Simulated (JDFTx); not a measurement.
# SrFeO3 under changes of volume

One of the cells (11.226 Å³/atom); the others are scaled copies at fixed shape and fractional positions:

```
Sr Fe O
1.0
     3.82881    0.00000    0.00000
     0.00000    3.82881    0.00000
     0.00000    0.00000    3.82881
Sr Fe O
1 1 3
Direct
  0.00000 0.00000 0.00000
  0.50000 0.50000 0.50000
  0.50000 0.50000 0.00000
  0.50000 0.00000 0.50000
  0.00000 0.50000 0.50000
```

The cell is a database's computed one.

- Program: JDFTx 1.7.0 (patched build)
- Functional: PBEsol
- Potentials or basis: PseudoDojo-SR-PBEsol-0.4.1-standard with smoothed tails
- Cutoff: 1225 eV
- Density cutoff: 9796 eV
- k mesh: 7 × 7 × 7
- Occupations: fermi-dirac, width 0.05 eV
- Spin: collinear spin, ferromagnetic start
- Starting moments: [0.0, 3.0, 0.0, 0.0, 0.0] μB

| volume (Å³/atom) | energy over the lowest point (meV/atom) | pressure (GPa) | moment (μB per cell) |
| --- | --- | --- | --- |
| 10.552 | 2.27 | 3.8 | 3.24 |
| 10.777 | 0.00 | 0.1 | 3.31 |
| 11.001 | 2.04 | -2.1 | 3.54 |
| 11.226 | 5.64 | -4.3 | 3.75 |
| 11.450 | 13.04 | -7.0 | 3.80 |
| 11.675 | ? | ? | ? |
| 11.899 | 39.62 | -12.0 | 3.83 |

Problem. What does the run at 11.675 Å³/atom give?

Solution. Energy over the lowest point 24.53 meV/atom; pressure -9.7 GPa; moment 3.82 μB per cell.

Worked out: A Birch-Murnaghan fit of order 3 (a polynomial in V^(-2/3)) to the other rows has its minimum at 10.81 Å³/atom with B0 = V·E''(V) = 94 GPa (rough, since the energies scatter). It gives 24.49 meV/atom at 11.675 Å³/atom, against the run's 24.53, and -dE/dV = -9.4 GPa, against -9.7. A parabola through the other rows of the moment, of slope 0.136 μB per Å³/atom there, gives 3.84 μB, against the run's 3.82.

Energies are extrapolated to zero smearing.

Caveats: a cell with one magnetic atom can't hold antiferromagnetic order, which such compounds often take.

Run times: 6 timed runs behind this (PBEsol equation of state; inputs of 5 atoms) took 4.7 to 5.5 min of wall time each (median 5.1 min), on one thread of Intel Xeon Platinum 8488C (Sapphire Rapids). Launch command: `jdftx -c 1 -i SrFeO3.in -o SrFeO3.out`. The hosts were shared with other jobs, which can slow a run.
